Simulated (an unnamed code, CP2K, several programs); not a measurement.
Energy against volume for BaCd₂P₂ (P-3m1) from a database structure, at fixed shape and fractional coordinates, computed by several methods (PBE and r2SCAN, where shown, with plane waves in the unnamed code); the cell shown is that of r2SCAN. With free coordinates or axes held, a curve is too stiff, and on another method's shape its minimum isn't the method's own volume. The symmetry is P-3m1 (No. 164, trigonal); conventional cell a = 4.424 Å, c = 7.597 Å, 25.76 Å³ an atom. Ba is surrounded by 6 P at 3.26 Å; Cd is surrounded by 4 P at 2.67–2.76 Å; P is surrounded by 4 Cd at 2.67–2.76 Å and 3 Ba at 3.26 Å. Calculated for a static, non-magnetic cell. Energies count from each curve's lowest point; fits are third-order Birch-Murnaghan.

```
Ba Cd P
1.0
     4.42422    0.00000    0.00000
    -2.21211    3.83148    0.00000
     0.00000    0.00000    7.59715
Ba Cd P
1 2 2
Direct
  0.00000 0.00000 0.00000
  0.66667 0.33333 0.36947
  0.33333 0.66667 0.63053
  0.66667 0.33333 0.73254
  0.33333 0.66667 0.26746
```

PBE, on the shape of its own relaxed cell:
```
V (Å³/atom)  E (meV/atom)
     24.459         17.44
     25.240          4.14
     26.020          0.00
     26.801          3.64
     27.581         13.85
```
V₀ = 26.02 Å³ an atom and B₀ = 53 GPa.

**Question.** r2SCAN, on the shape of its own relaxed cell, gives
```
V (Å³/atom)  E (meV/atom)
     24.211         18.64
     24.984          4.37
     25.756          0.00
     26.529          4.06
     27.302         15.27
```
What equilibrium volume and bulk modulus follow?

**Answer.** V₀ = 25.75 Å³ an atom and B₀ = 58 GPa.

light PBE (260 eV, its own mesh), on the shape of the cell shown:

| V (Å³/atom) | E (meV/atom) |
| --- | --- |
| 23.696 | 50.14 |
| 24.726 | 8.80 |
| 25.756 | 5.98 |
| 26.787 | 0.00 |
| 27.817 | 14.67 |
| 28.847 | 39.01 |

The points scatter about a smooth fit, as a low cutoff and a light mesh can make them, so no fit is quoted.

PBE/SZV (CP2K), on the shape of the cell shown:

| V (Å³/atom) | E (meV/atom) |
| --- | --- |
| 22.666 | 332.36 |
| 24.211 | 166.15 |
| 25.756 | 66.48 |
| 27.302 | 15.54 |
| 28.847 | 0.00 |

The lowest point is an end point, so the minimum isn't bracketed.

PBE/DZVP (CP2K), on the shape of the cell shown:
```tsv
V (Å³/atom)	E (meV/atom)
22.666	120.04
24.211	36.45
25.756	0.92
27.302	0.00
28.847	24.03
```
V₀ = 26.56 Å³ an atom and B₀ = 52 GPa.

Wall time of the runs with 5 atoms in the input, where recorded: PBE single point in the unnamed code (11 runs), 0.9 to 3.4 s each; r2SCAN single point in the unnamed code (5 runs), 6.3 to 7 s each. They ran on 2 threads of Arm Neoverse V2. The hosts were shared, and the unnamed code was a development build.
